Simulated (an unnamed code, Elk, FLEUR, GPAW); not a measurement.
**Equation of state of Sb under PBEsol**

```cif
data_structure
_symmetry_space_group_name_H-M 'Im-3m'
_symmetry_Int_Tables_number 229
_cell_length_a 3.7427
_cell_length_b 3.7427
_cell_length_c 3.7427
_cell_angle_alpha 90.000
_cell_angle_beta 90.000
_cell_angle_gamma 90.000
_cell_volume 52.43
loop_
_atom_site_label
_atom_site_type_symbol
_atom_site_symmetry_multiplicity
_atom_site_Wyckoff_symbol
_atom_site_fract_x
_atom_site_fract_y
_atom_site_fract_z
_atom_site_occupancy
Sb1 Sb 2 a 0.00000 0.00000 0.00000 1
```

This isn't the form of Sb at room conditions, which is rhombohedral.

The cell was scaled at fixed shape and fractions and run with Elk, all-electron APW+lo, large basis; PBEsol, k mesh 10 × 10 × 10 on the cell of 1 atom, fermi-dirac occupations of 0.05 eV, no spin polarisation, no spin-orbit coupling. Energies are those that the program minimises, any entropy of the smearing included. For a metal such a mesh isn't converged to the digits shown.

```csv
V (Å³/atom),energy over the lowest row (meV/atom)
24.6403,22.230
25.1646,9.611
25.6889,?
26.2131,0.000
26.7374,2.099
27.2616,8.198
27.7859,17.845
```

Question: Fit the third-order Birch-Murnaghan form, give V0, B0 and B′, and predict the energy left open.

Answer: With y = (V0/V)^(2/3), E = E0 + (9 V0 B0/16) [(y - 1)³ B′ + (y - 1)² (6 - 4y)]. Least squares through the rows shown give V0 = 26.2198 Å³/atom, E0 = 0.022 meV, B0 = 67.38 GPa (1 eV/Å³ = 160.218 GPa) and B′ = 4.06, with a largest miss of 0.026 meV. At V = 25.6889 the form with these constants gives 2.362 meV; the run gave 2.389 meV an atom. Other set-ups at this level, from all their volumes (Å³/atom, GPa): FLEUR, all-electron, FLAPW: V0 26.216, B0 67.35; GPAW, PAW data sets generated for this functional: V0 26.081, B0 67.34; the unnamed code, all-electron LAPW, scalar-relativistic: V0 26.213, B0 67.37.

Wall-clock times, where recorded: PBEsol equation of state in the unnamed code, 24 s on one thread of Arm Neoverse V2. The hosts were shared with other jobs. The unnamed code was a development build.
